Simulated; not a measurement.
# How much do the gradients of KTaF6 depend on the method?

Cell: a Materials Project structure (computed, not necessarily an observed phase), taken as it stands.

Space group P-4c2 (No. 116); a = 5.2887, c = 9.9723 Å.

| site | Wyckoff | site symmetry | x | y | z |
| --- | --- | --- | --- | --- | --- |
| K | 2c | -4.. | 0.0000 | 0.0000 | 0.0000 |
| Ta | 2b | 2.22 | 0.5000 | 0.5000 | 0.2500 |
| F5 | 4e | ..2 | 0.2418 | 0.2418 | 0.2500 |
| F9 | 8j | 1 | 0.3072 | 0.6724 | 0.1141 |

One atom of each set is listed.

First run. The numbers come from a DFT calculation (PBE, plane waves and PAW, scalar-relativistic, 420 eV cutoff, Γ-centred 4×4×2 k-points, Fermi–Dirac smearing 0.02 eV).

```json
{"site": "K", "V_zz (10²¹ V/m²)": "0.42", "η": "0.00"}
{"site": "Ta", "V_zz (10²¹ V/m²)": "-1.87", "η": "0.39"}
{"site": "F5", "V_zz (10²¹ V/m²)": "4.26", "η": "0.47"}
{"site": "F9", "V_zz (10²¹ V/m²)": "4.81", "η": "0.07"}
```

Second run. The same atoms and settings, except that spin–orbit coupling is included (fully relativistic PAW files).

**Question.** What does the second run give?

**Answer.** 

```json
{"site": "K", "V_zz": "0.42", "η": "0.00", "change of V_zz": "0.00"}
{"site": "Ta", "V_zz": "-1.88", "η": "0.41", "change of V_zz": "-0.01"}
{"site": "F5", "V_zz": "4.32", "η": "0.46", "change of V_zz": "+0.06"}
{"site": "F9", "V_zz": "4.87", "η": "0.07", "change of V_zz": "+0.06"}
```

The largest change of V_zz is on F5, from 4.26 to 4.32. In per cent, |V_zz| changes by 0 on Ta, +1 on F (all sites that start above 0.5).

With these PAW files V_zz is typically within 2 to 3 % of all-electron values, but misses above 10 % occur on Ta.

Timing: of two timed runs behind this (inputs of 16 atoms), the shorter took 24 s of wall time and the longer 3.1 min, on one thread of Intel Xeon Platinum 8375C (Ice Lake). Launch command: `dft run input.yaml --threads 1 --pin off --max-ram 2560MiB --backend cpu --events-out ev --progress --plain --runs-dir out`. The hosts were shared with other jobs. The program was a development build.
